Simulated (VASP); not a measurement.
The system is Sr3SnO.

```
Sn Sr O
1.0
     5.12000    0.00000    0.00000
     0.00000    5.12000    0.00000
     0.00000    0.00000    5.12000
Sn Sr O
1 3 1
Direct
  0.00000 0.00000 0.00000
  0.50000 0.50000 0.00000
  0.50000 0.00000 0.50000
  0.00000 0.50000 0.50000
  0.50000 0.50000 0.50000
```

* Program: VASP 6.6.1
* Task: relaxation of cell and atoms
* Functional: RPBE
* Dispersion: D3
* Potentials or basis: VASP PAW PBE potentials, release 64 (Sn_d, Sr_sv, O)
* Cutoff: 600 eV
* k mesh: 5 × 5 × 5
* Occupations: fermi-dirac, width 0.05 eV
* Spin: no spin polarisation

At the start: pressure 2.1 GPa; volume 26.84 Å³/atom.

Where does the relaxation end?

Over 3 steps the energy falls by 8.0 meV/atom and the volume is 28.15 Å³/atom (+4.9 %); space group Pm-3m (No. 221, to 0.05 Å).

The path:
```
step  energy change (eV)  largest force (eV/Å)  pressure (GPa)  volume (Å³)
   1              0.0000                0.0000            2.06       134.22
   2             -0.0401                0.0000           -0.07       141.02
   3             -0.0401                0.0000            0.00       140.76
```

Final structure:
```
Sn Sr O
1.0
     5.20183    0.00000    0.00000
     0.00000    5.20183    0.00000
     0.00000    0.00000    5.20183
Sn Sr O
1 3 1
Direct
  0.00000 0.00000 0.00000
  0.50000 0.50000 0.00000
  0.50000 0.00000 0.50000
  0.00000 0.50000 0.50000
  0.50000 0.50000 0.50000
```

Caveat: the PAW data sets were made with another functional, which shifts forces and pressure a little; pairwise dispersion overbinds metals, which lowers pressure and volume.

Timing: the RPBE+D3 cell relaxation behind this (5 atoms in its input) took 87 s of wall time on one MPI rank of Intel Xeon Platinum 8488C (Sapphire Rapids). Command: `mpirun -np 1 vasp_std > vasp.out`. The host was shared with other jobs, which can slow a run.
